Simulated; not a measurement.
# GeSb4Te7: relaxing cell and atoms and phonons

The task, for GeSb4Te7: 2 runs in a chain (relaxing cell and atoms and phonons).

Program: an electronic-structure code. Level of theory: DFT PBE+D3(BJ), scalar-relativistic, plane waves, PAW. These are calculated values, not measurements.

**Experimental background.**

The ambient phase is trigonal, $P\bar{3}m1$. Powder X-ray diffraction at room temperature on pulverised flux-grown crystals, with a composition very close to 1:4:7, gives $a = 4.23$ Å and $c = 23.82$ Å in the hexagonal cell [1]. Thermal expansion makes these lengths larger than static ones by a few tenths of a per cent. Ge and Sb are known to mix on the cation sites in this compound, so an ordered cell is an idealisation.

A heat-capacity fit with electronic, $T^3$ and $T^5$ terms yields a Sommerfeld coefficient of 2.43 mJ/(mol K$^2$) and a Debye temperature of 187.5 K [1]. The crystal is naturally doped and metallic, so the former should be compared at a matching carrier density; the latter tests the low-frequency acoustic phonons, not the whole spectrum.

Raman modes lie at 106 cm$^{-1}$ ($E_g$) and 121 cm$^{-1}$ ($A_{1g}$) at about 3.3 GPa [1], and call for a cell compressed to that pressure.

Resistance measurements on compression show superconductivity emerging near 11 GPa, together with a jump in room-temperature resistance that suggests a possible phase transition out of the ambient phase [1]. This pressure is a tentative marker on compression, not an equilibrium pressure to be matched by enthalpy differences.

Sources

[1] "Multiple superconducting phases driven by pressure in the topological insulator GeSb4Te7" (2023, arXiv:2311.14472)

The values used for the comparison:

“Multiple superconducting phases driven by pressure in the topological insulator GeSb4Te7”, 2023, arxiv:2311.14472 reports, for a bulk crystal of GeSb4Te7 at 300 K: lattice constant a 4.23 Å; lattice constant c 23.82 Å.

The results are compared with them further down.

## 1. The system as given

The structure is trigonal, space group P-3m1 (No. 164). Conventional cell: a = 4.289 Å, b = 4.289 Å, c = 24.638 Å, α = 90.00°, β = 90.00°, γ = 120.00°. Around Ge (site symmetry -3m) lie 6 Te at 3.00 Å. Sb (site symmetry 3m) has 6 Te at 3.01 to 3.18 Å as nearest neighbours. Sb (site symmetry 3m) is surrounded by 6 Te at 3.00 to 3.19 Å. Around Te (site symmetry 3m) lie 3 Sb at 3.01 Å. Around Te (site symmetry 3m) lie 3 Sb at 3.00 Å. Te (site symmetry 3m) is surrounded by 3 Ge at 3.00 Å and 3 Sb at 3.19 Å. Te (site symmetry -3m) is surrounded by 6 Sb at 3.18 Å.

Structure file:

```cif
data_structure
_symmetry_space_group_name_H-M 'P 1'
_symmetry_Int_Tables_number 1
_cell_length_a 4.2893
_cell_length_b 4.2893
_cell_length_c 24.6378
_cell_angle_alpha 90.000
_cell_angle_beta 90.000
_cell_angle_gamma 120.000
_cell_volume 392.56
loop_
_atom_site_label
_atom_site_type_symbol
_atom_site_fract_x
_atom_site_fract_y
_atom_site_fract_z
_atom_site_occupancy
Ge1 Ge 0.00000 0.00000 0.50000 1
Sb1 Sb 0.66667 0.33333 0.91890 1
Sb2 Sb 0.33333 0.66667 0.34975 1
Sb3 Sb 0.33333 0.66667 0.08110 1
Sb4 Sb 0.66667 0.33333 0.65025 1
Te1 Te 0.33333 0.66667 0.84973 1
Te2 Te 0.66667 0.33333 0.15027 1
Te3 Te 0.00000 0.00000 0.71898 1
Te4 Te 0.66667 0.33333 0.43139 1
Te5 Te 0.33333 0.66667 0.56861 1
Te6 Te 0.00000 0.00000 0.00000 1
Te7 Te 0.00000 0.00000 0.28102 1
```

## 2. Relaxing cell and atoms: GeSb4Te7, no spin

Input file input.yaml:

```yaml
crystal:
  lattice:
    - [4.2893002584, 0.0, 0.0]
    - [-2.1446501292, 3.7146429882, 0.0]
    - [0.0, 0.0, 24.63777845]
  atoms:
    - { symbol: Ge, position: [0.0, 0.0, 0.5] }
    - { symbol: Sb, position: [0.66666667, 0.33333333, 0.91889862] }
    - { symbol: Sb, position: [0.33333333, 0.66666667, 0.3497515] }
    - { symbol: Sb, position: [0.33333333, 0.66666667, 0.08110138] }
    - { symbol: Sb, position: [0.66666667, 0.33333333, 0.6502485] }
    - { symbol: Te, position: [0.33333333, 0.66666667, 0.84973187] }
    - { symbol: Te, position: [0.66666667, 0.33333333, 0.15026813] }
    - { symbol: Te, position: [0.0, 0.0, 0.71897829] }
    - { symbol: Te, position: [0.66666667, 0.33333333, 0.4313943] }
    - { symbol: Te, position: [0.33333333, 0.66666667, 0.5686057] }
    - { symbol: Te, position: [0.0, 0.0, 0.0] }
    - { symbol: Te, position: [0.0, 0.0, 0.28102171] }
scf:
  occupations: { method: gaussian, width: 0.03 }
output:
  forces: true
  stress: true
  eigenvalues: true
hamiltonian:
  xc: pbe
  dispersion: d3bj
kpoints:
  mp_grid: { grid: [10, 10, 2] }
relax:
  f_tol: 0.001
  max_steps: 60
  cell: { stress_tol: 0.02, p_target: 0 }
```

Started as:

```
$ dft run input.yaml --threads 8 --pin off --max-ram 20480MiB --backend cpu --events-out ev --progress --plain --runs-dir out
```

Standard output:

```text
Warning: RAYON_NUM_THREADS=8 ignored (pool sized by the plan → 8); use --threads N
Engine: dft, x86_64-unknown-linux-gnu
Pseudopotentials: kind: paw
Pseudopotential: Ge, paw, valence charge 14, recommended cutoff 420 eV (normal), Ge.paw
Pseudopotential: Sb, paw, valence charge 15, recommended cutoff 420 eV (normal), Sb.paw
Pseudopotential: Te, paw, valence charge 16, recommended cutoff 420 eV (normal), Te.paw
Functional definition: PBE
  parameter kappa = 0.804
  parameter beta = 0.06672455060314922
  exchange = pbe_x(kappa = kappa, mu = beta*pi^2/3)
  correlation = pbe_c(beta = beta)
Crystal: 12 atoms, lattice volume = 392.559 Å³
Basis set: ecut = 420 eV, 7661 PW (Γ), exchange–correlation on 60×60×360 points (8 copies of the dense FFT grid, shifted against one another)
Bands: 112, of which v1, the nominal top of the filled ones, is band 93 counted from 1 (92 counted from 0)
Symmetry: 12 space group operations
Space group: P-3m1 (ITA 164), of the structure as read, at distance tolerance 7.3e-5 Å
k-points: 28 of 200
Non-local potential: Ge, projectors of the file, l = 0: 2, l = 1: 2, l = 2: 3, l = 3: 1
Non-local potential: Sb, projectors of the file, l = 0: 2, l = 1: 2, l = 2: 2, l = 3: 2
Non-local potential: Te, projectors of the file, l = 0: 2, l = 1: 2, l = 2: 2, l = 3: 2
PAW form: soft (Blöchl's): semilocal exchange-correlation on the pseudo side does not see the compensation charge
PAW one-centre angular grid: Ge, 590 points (default); XC on 64 Gauss nodes
PAW one-centre angular grid: Sb, 590 points (default); XC on 64 Gauss nodes
PAW one-centre angular grid: Te, 590 points (default); XC on 64 Gauss nodes
Initial density: superposition of atomic densities (neutral atoms: chi_scale 0, normalization atom), corrected by the library's trained network
Initial wavefunctions: pseudopotential atomic-orbital guess
Functional: x = pbe(κ = 0.804, μ = 0.2195149727645171), c = pbe(β = 0.06672455060314922)
SCF iter   1: F=—  HF=-79099.153596 eV  |F-HF|=—  |Δ(HF+E_count)|=         —  Δρ=1.22e-3  dr2=3.04e-2  ethr=1.77e-3  ⟨swp⟩=6.4  Hψ=11787  notcnv=0  defer=62
preconditioner: auto → Resta (q_TF=auto, 2.409 Å⁻¹)  ε∞=4.4  [insulator: Δε(μ)=0.403 eV  Ē_g=8.200 eV  σ=0.030 eV  W_gap=1.00  n_scr=96 (ndim 8)  ℏωp=15.2 eV  f_vac=0.029  D(μ)=0.00/eV (n_scr^D=0)  ε∞_Penn≈4.4]
SCF iter   2: F=—  HF=-79099.147047 eV  |F-HF|=—  |Δ(HF+E_count)|=   6.55e-3  Δρ=8.34e-4  dr2=2.32e-2  ethr=1.63e-5  ⟨swp⟩=3.2  Hψ=7166  notcnv=0  defer=328
SCF iter   3: F=—  HF=-79099.146047 eV  |F-HF|=—  |Δ(HF+E_count)|=   1.00e-3  Δρ=5.00e-4  dr2=3.15e-3  ethr=1.25e-5  ⟨swp⟩=2.0  Hψ=3074  notcnv=0  defer=328
SCF iter   4: F=—  HF=-79099.146428 eV  |F-HF|=—  |Δ(HF+E_count)|=   3.81e-4  Δρ=2.75e-4  dr2=1.01e-3  ethr=1.70e-6  ⟨swp⟩=2.0  Hψ=3206  notcnv=0  defer=328
SCF iter   5: F=—  HF=-79099.146517 eV  |F-HF|=—  |Δ(HF+E_count)|=   8.96e-5  Δρ=1.02e-4  dr2=5.68e-5  ethr=5.45e-7  ⟨swp⟩=2.0  Hψ=3215  notcnv=0  defer=328
SCF iter   6: F=—  HF=-79099.146321 eV  |F-HF|=—  |Δ(HF+E_count)|=   1.96e-4  Δρ=5.26e-5  dr2=1.53e-5  ethr=3.06e-8  ⟨swp⟩=2.0  Hψ=3877  notcnv=0  defer=339
SCF iter   7: F=—  HF=-79099.146331 eV  |F-HF|=—  |Δ(HF+E_count)|=   9.82e-6  Δρ=1.50e-5  dr2=1.23e-6  ethr=8.22e-9  ⟨swp⟩=2.4  Hψ=4402  notcnv=0  defer=339
SCF iter   8: F=—  HF=-79099.146332 eV  |F-HF|=—  |Δ(HF+E_count)|=   1.53e-6  Δρ=6.25e-6  dr2=2.08e-7  ethr=6.59e-10  ⟨swp⟩=2.0  Hψ=3856  notcnv=0  defer=339
SCF iter   9: F=-79099.146332 eV  HF=-79099.146332 eV  |F-HF|=3.33e-8  |Δ(HF+E_count)|=   9.76e-8  Δρ=2.14e-6  dr2=1.91e-8  ethr=5.38e-11  ⟨swp⟩=12.5  Hψ=15580  notcnv=0
WARN: dispersion: an atom stands within reach of a switch of its C6 between two reference coordination numbers of its element: through that C6 alone, e_disp changes by 0.025 eV or more while the distances to its neighbours run over a stretch of 0.05 Å that contains this geometry (sites counted from 0 in the run's list of atoms or, in a supercell that it derives, in that cell's: here a list of 12) — site 0 (Ge): coordination number 3.854 (about 3.45 to 4.25 with every neighbour 0.05 Å farther or nearer), switch near 3.408 between the references 3.897 (weight 0.97) and 2.919 (weight 0.03), e_disp changing by some 0.03 eV. This is how the published method behaves, and the energy and the forces stay consistent. Where you compare this geometry's total energy with another's, compare their components.e_disp too, and, where the geometries are yours to choose, keep both on one side of the switch, which a site's coordination number tells: a relaxation that ends in reach of it can search the other side under relax.adjacent_minimum: search, except where no move that the cell, the constraints and the symmetry allow carries the atom there
SCF 1 converged in 9 iterations: F = -79099.146332 eV  dr2 = 1.91e-8
relax step   1: F+E_penalty+E_count = -79099.14633248 eV  Δ(F+E_penalty+E_count) = +0.000e0 eV  max|allowed force component| = 1.236e-1 eV/Å  Δτ_max = 0.0000 Å  P = -1.309 GPa  Ω = 392.559 Å³  (9 SCF iters, dr2 threshold 1.00e-7 eV, accepted)
[... from here on, the SCF cycles and remarks between the steps are left out ...]
relax step   2: F+E_penalty+E_count = -79099.28453444 eV  Δ(F+E_penalty+E_count) = -1.382e-1 eV  max|allowed force component| = 1.854e-1 eV/Å  Δτ_max = 0.1948 Å  P = +0.527 GPa  Ω = 364.901 Å³  energy of the carried Pulay correction = +4.704e-3 eV  (7 SCF iters, dr2 threshold 1.20e-6 eV, accepted)
relax step   3: F+E_penalty+E_count = -79099.32664965 eV  Δ(F+E_penalty+E_count) = -4.212e-2 eV  max|allowed force component| = 3.213e-2 eV/Å  Δτ_max = 0.0528 Å  P = +0.311 GPa  Ω = 365.339 Å³  energy of the carried Pulay correction = +4.627e-3 eV  (6 SCF iters, dr2 threshold 1.20e-6 eV, accepted)
relax step   4: F+E_penalty+E_count = -79099.33201018 eV  Δ(F+E_penalty+E_count) = -5.361e-3 eV  max|allowed force component| = 1.131e-2 eV/Å  Δτ_max = 0.0189 Å  P = +0.001 GPa  Ω = 366.979 Å³  energy of the carried Pulay correction = +4.339e-3 eV  (7 SCF iters, dr2 threshold 4.63e-7 eV, accepted)
relax step   5: F+E_penalty+E_count = -79099.33210403 eV  Δ(F+E_penalty+E_count) = -9.386e-5 eV  max|allowed force component| = 2.344e-3 eV/Å  Δτ_max = 0.0039 Å  P = +0.016 GPa  Ω = 366.686 Å³  energy of the carried Pulay correction = +4.390e-3 eV  (6 SCF iters, dr2 threshold 7.99e-9 eV, accepted)
relax step   6: F+E_penalty+E_count = -79099.33209008 eV  Δ(F+E_penalty+E_count) = +1.395e-5 eV  max|allowed force component| = 4.737e-4 eV/Å  Δτ_max = 0.0011 Å  P = +0.001 GPa  Ω = 366.839 Å³  energy of the carried Pulay correction = +4.364e-3 eV  (7 SCF iters, dr2 threshold 1.16e-9 eV, accepted)
relax step   7: F+E_penalty+E_count = -79099.32780300 eV  Δ(F+E_penalty+E_count) = +4.287e-3 eV  max|allowed force component| = 4.969e-4 eV/Å  Δτ_max = 0.0000 Å  P = +0.000 GPa  Ω = 366.839 Å³  stress off target by 2.90e-3 GPa  SCF on the basis re-selected at this cell (its energy is not comparable with the rows above)  (8 SCF iters)
basis re-selected at this cell: Δ(F+E_penalty+E_count) = +4.287e-3 eV, ΔP = -0.000 GPa vs the last step (what re-selecting the basis moved, of the pressure what is left beyond the Pulay correction that the steps carried, after the strain that the cell walked since its last selection, with what the two solves' SCF thresholds leave and, on support functions, any second-order correction that the steps lacked; it is no measure of the basis error at this ecutwfc). The dense FFT grid was sized anew with the basis: this SCF ran on 30×30×160 points, the steps before it on 30×30×180, so part of this shift can come from that change (see relax.cell in the input reference). This SCF's stress stands 2.90e-3 GPa from its target on what of the cell is left free (relax.cell.stress_tol is 2.00e-2 GPa) and its largest allowed force component is 4.97e-4 eV/Å (relax.f_tol is 1.00e-3 eV/Å): within both
SCF converged after 8 iterations
Free energy (F): -79099.327803 eV
Harris-Foulkes:  -79099.327803 eV  (|F-HF|=2.91e-11)
Internal energy: -79099.327754 eV  (E = F + TS)
E sigma→0 (E₀):  -79099.327778 eV
Entropy (-TS):   -0.000049 eV (-0.004 meV/atom)
Fermi energy:    9.967054 eV
--- Per-component energies (eV) ---
  E_band       = -2581.981380
  E_kinetic    = 2199.605586
  E_local      = -17600.626135  (includes V_loc(G=0)·N_el)
  E_nonlocal   = -313.124333
  E_hartree    = 9620.425601
  E_xc         = -1500.282631
  E_vxc        = -1179.142872  (∫ρ·V_xc dr)
  E_paw        = -52946.208897  (= ΣΔE_a)
  E_vpaw       = -4929.543896  (= ΣTr[D̂ρ^β])
  E_aug_tail   = -0.000932  (compensation charges beyond the density's cutoff)
  E_ewald      = -18553.712970
  E_disp       = -5.403043  (pairwise vdW)
  E_smearing   = -0.000049  (= −TS)
  E_closure    = -0.000000  (closes the sum)
  Σ components = -79099.327803   (vs F -79099.327803, Δ=0.00e0)
--- Forces (eV/Å), atoms counted from 1 ---
  atom   1  Ge     0.00000000    -0.00000000     0.00000000
  atom   2  Sb     0.00000000     0.00000000     0.00031791
  atom   3  Sb     0.00000000    -0.00000000     0.00049695
  atom   4  Sb    -0.00000000    -0.00000000    -0.00031791
  atom   5  Sb    -0.00000000     0.00000000    -0.00049695
  atom   6  Te     0.00000000    -0.00000000     0.00009059
  atom   7  Te    -0.00000000     0.00000000    -0.00009059
  atom   8  Te    -0.00000000     0.00000000    -0.00001942
  atom   9  Te     0.00000000    -0.00000000    -0.00018591
  atom  10  Te    -0.00000000     0.00000000     0.00018591
  atom  11  Te     0.00000000     0.00000000     0.00000000
  atom  12  Te     0.00000000    -0.00000000     0.00001942
  max |Σ_I F_I| component: 1.84e-17 eV/Å
--- Stress (GPa, compression-positive) ---
        0.002197       0.000000       0.000000
        0.000000       0.002197       0.000000
        0.000000       0.000000      -0.002902
  P = ⅓ Tr σ = 0.0005 GPa (0.005 kbar)
--- Band table (eV; the first three rows and the last of 28) ---
  k-point 0: bands = ["-27.3386", "-27.3386", "-27.3386", "-27.3386", "-27.3365", "-27.3365", "-27.3344", "-27.3344", "-27.3344", "-27.3344", "-27.3192", "-27.3192", "-27.3186", "-27.3186", "-27.3186", "-27.3186", "-27.3163", "-27.3163", "-27.3163", "-27.3163", "-27.1846", "-27.1762", "-27.1762", "-27.1671", "-27.1668", "-27.1647", "-27.1647", "-27.1637", "-27.1637", "-27.1502", "-27.1502", "-27.1501", "-27.1501", "-27.1456", "-27.1456", "-19.8953", "-19.8952", "-19.8948", "-19.8948", "-19.8948", "-19.8948", "-19.8924", "-19.8924", "-19.8924", "-19.8924", "-19.8920", "-19.8916", "-19.8909", "-19.8909", "-19.8901", "-19.8901", "-19.8885", "-19.8885", "-19.8882", "-19.8882", "-15.1433", "-15.1433", "-15.1388", "-15.1369", "-15.1369", "-3.6056", "-3.4273", "-3.3473", "-2.8596", "-2.5822", "-1.7911", "-1.7533", "0.8385", "0.8583", "1.9757", "2.5727", "3.6974", "6.6117", "7.2965", "7.6242", "7.6242", "7.6900", "7.6900", "7.7166", "7.7419", "7.7419", "7.9157", "7.9157", "8.1069", "8.1069", "8.3987", "8.3987", "8.4817", "8.4817", "8.5420", "8.5906", "9.4860", "9.7287", "10.1559", "10.1559", "10.1957", "10.1957", "10.3203", "10.3335", "10.8842", "10.8842", "11.0013", "11.3853", "11.3853", "11.5333", "12.1416", "12.1938", "12.1938", "14.1125", "14.4862", "14.6726", "14.9265"]
[... 3 lines left out ...]
--- Relaxed structure (6 steps of the walk, 6 accepted, 1 SCFs on fresh bases) ---
  F+E_penalty+E_count = -79099.32780300 eV   max|allowed force component| = 4.969e-4 eV/Å   (the final SCF, on the basis selected at the relaxed cell)
  cell:  # Å, volume = 366.8394 Å³
    - [4.2587771574405915, -2.4070057908132892e-33, -1.8791530721830656e-17]
    - [-2.1293885787202957, 3.688209207400432, 9.395765360915322e-18]
    - [-1.0793871791937115e-16, -5.832429740076225e-32, 23.35476510114372]
  atoms:
    - { symbol: Ge, position: [0.0, 1.008135584666338e-35, 0.5] }
    - { symbol: Sb, position: [0.6666666666666666, 0.33333333333333326, 0.915735756455802] }
    - { symbol: Sb, position: [0.33333333333333326, 0.6666666666666665, 0.3436780290280057] }
    - { symbol: Sb, position: [0.33333333333333326, 0.6666666666666665, 0.08426424354419813] }
    - { symbol: Sb, position: [0.6666666666666666, 0.33333333333333326, 0.6563219709719942] }
    - { symbol: Te, position: [0.33333333333333326, 0.6666666666666665, 0.842043950107778] }
    - { symbol: Te, position: [0.6666666666666666, 0.33333333333333326, 0.15795604989222187] }
    - { symbol: Te, position: [4.604007336533417e-18, 5.203419810571132e-33, 0.7298076287581726] }
    - { symbol: Te, position: [0.6666666666666666, 0.33333333333333326, 0.4288441539480836] }
    - { symbol: Te, position: [0.33333333333333326, 0.6666666666666665, 0.5711558460519163] }
    - { symbol: Te, position: [-1.8852443131365609e-34, -9.361259000473944e-35, 4.10719671705278e-19] }
    - { symbol: Te, position: [-4.604007336533416e-18, -5.269668720420642e-33, 0.27019237124182727] }
```

Run time: 42 s. Hardware: 8 threads of Intel Xeon 6975P-C (Granite Rapids), shared host; peak memory 2.5 GiB.

Relaxation path:

```csv
step,E - E(step 1) (eV/cell),largest force component (eV/Å),pressure (GPa),volume (Å³)
1,0.0000,0.1236,-1.31,392.56
2,-0.1382,0.1854,0.53,364.90
3,-0.1803,0.0321,0.31,365.34
4,-0.1857,0.0113,0.00,366.98
5,-0.1858,0.0023,0.02,366.69
6,-0.1858,0.0005,0.00,366.84
7,-0.1815,0.0005,0.00,366.84
```

Step 1 is the start. Step 7 repeats the geometry before it on a plane-wave basis chosen anew for that cell, so its energy need not be comparable with the rows above.

«Before» is this run's own start.

|  | before | after | change |
| --- | --- | --- | --- |
| a (Å) | 4.289 | 4.259 | -0.7 % |
| b (Å) | 4.289 | 4.259 | -0.7 % |
| c (Å) | 24.638 | 23.355 | -5.2 % |
| volume (Å³/atom) | 32.71 | 30.57 | -6.6 % |
| shortest distance (Å) | 2.998 | 2.968 | -1.0 % |
| space group (0.01 Å) | P-3m1 | P-3m1 | same |

The run keeps the 12 symmetry operations of the start, so it could not have lowered the symmetry.

(Part 1 of 2 ends here.)
